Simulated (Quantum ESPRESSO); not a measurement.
CaRhO3:

```
CELL_PARAMETERS angstrom
3.95421 0.00000 0.00000
0.00000 3.95421 0.00000
0.00000 0.00000 3.95421
ATOMIC_POSITIONS crystal
Rh 0.50000 0.50000 0.50000
Ca 0.00000 0.00000 0.00000
O 0.00000 0.50000 0.50000
O 0.50000 0.00000 0.50000
O 0.50000 0.50000 0.00000
```

The cell comes from a database or a generator and needn't be the stable form of this composition.

* Program: Quantum ESPRESSO 7.5
* Task: single point
* Functional: PBE
* Potentials or basis: SSSP 1.3 efficiency PBE
* Cutoff: 816 eV
* Density cutoff: 5987 eV
* k mesh: 7 × 7 × 7
* Occupations: fermi-dirac, width 0.05 eV
* Spin: no spin polarisation

On this cell: pressure -3.8 GPa; largest force zero by symmetry; band gap on the k mesh none (metal or under the smearing width).

The same run follows on a disturbed copy (atoms moved at random, drawn with an rms of 0.05 Å):

```
CELL_PARAMETERS angstrom
3.95421 0.00000 0.00000
0.00000 3.95421 0.00000
0.00000 0.00000 3.95421
ATOMIC_POSITIONS crystal
Rh 0.49757 0.49616 0.49611
Ca 0.00696 0.99757 0.98993
O 0.99655 0.50042 0.50104
O 0.48986 0.99601 0.50108
O 0.48996 0.49712 0.99680
```

**Question.** What changes?

**Answer.** The energy (extrapolated to zero smearing) moves by -1.5 meV/atom; pressure -3.8 GPa; largest force 0.243 eV/Å; band gap on the k mesh none (metal or under the smearing width).

Forces on the atoms (eV/Å):
```
Rh   0.200 -0.048 -0.129
Ca   0.092 -0.027 -0.059
O   -0.089  0.022  0.067
O   -0.102  0.067  0.067
O   -0.101 -0.014  0.055
```

The energy falls, though the first cell shows no forces: that form is unstable against this distortion, unless noise or another electronic state is at work.

Caveats: an odd number of electrons without spin polarisation forces a metal; a magnetic or distorted state may lie lower.

Cost: of two timed runs behind this (PBE single point; inputs of 5 atoms), the shorter took 31 s of wall time and the longer 2.8 min, on one thread of Intel Xeon 6975P-C (Granite Rapids). Launch command: `OMP_NUM_THREADS=1 pw.x -in pw.in > pw.out`. The hosts were shared, so the times are rough.
